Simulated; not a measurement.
## Convergence of MgTl

```yaml
crystal:
  lattice:
    - [3.63500, 0.00000, 0.00000]
    - [0.00000, 3.63500, 0.00000]
    - [0.00000, 0.00000, 3.63500]
  atoms:
    - { symbol: Mg, position: [0.00000, 0.00000, 0.00000] }
    - { symbol: Tl, position: [0.50000, 0.50000, 0.50000] }
```

Atom numbers follow the list: Mg1, Tl2.

The cell is COD entry 1523145, as deposited and not checked against the literature; nothing was relaxed. It is an old determination, and later ones may differ.

Spin–orbit coupling is left out, though it moves levels of the heavy atoms by tenths of an eV or more.

Theory: DFT, PBE, PAW with the program's default frozen-core files, scalar-relativistic.

Sampling and basis: a Γ-centred 9×9×9 k mesh, Fermi–Dirac smearing of 0.05 eV, cutoff 420 eV, no spin polarisation. One setting is then changed at a time.

| k mesh | free energy less the base's (meV/atom) | P (GPa) |
| --- | --- | --- |
| 9×9×9 (base) | 0.0 | 1.52 |
| 3×3×3 | ? | 5.62 |
| 4×4×4 | 95.3 | 2.56 |
| 7×7×7 | 5.5 | 1.05 |
| 13×13×13 | ? | 1.72 |

(1) What belongs in the row "3×3×3", column "free energy less the base's (meV/atom)"?

(2) What belongs in the row "13×13×13", column "free energy less the base's (meV/atom)"?

## Answers

(1) 53.3.

(2) 3.4.

Time and hardware: 5 timed runs behind this (inputs of 2 atoms) took 1.8 to 17 s of wall time each (median 2.5 s), on one thread of Arm Neoverse V2 (where recorded). Some hosts were shared with other jobs. The program was a development build.
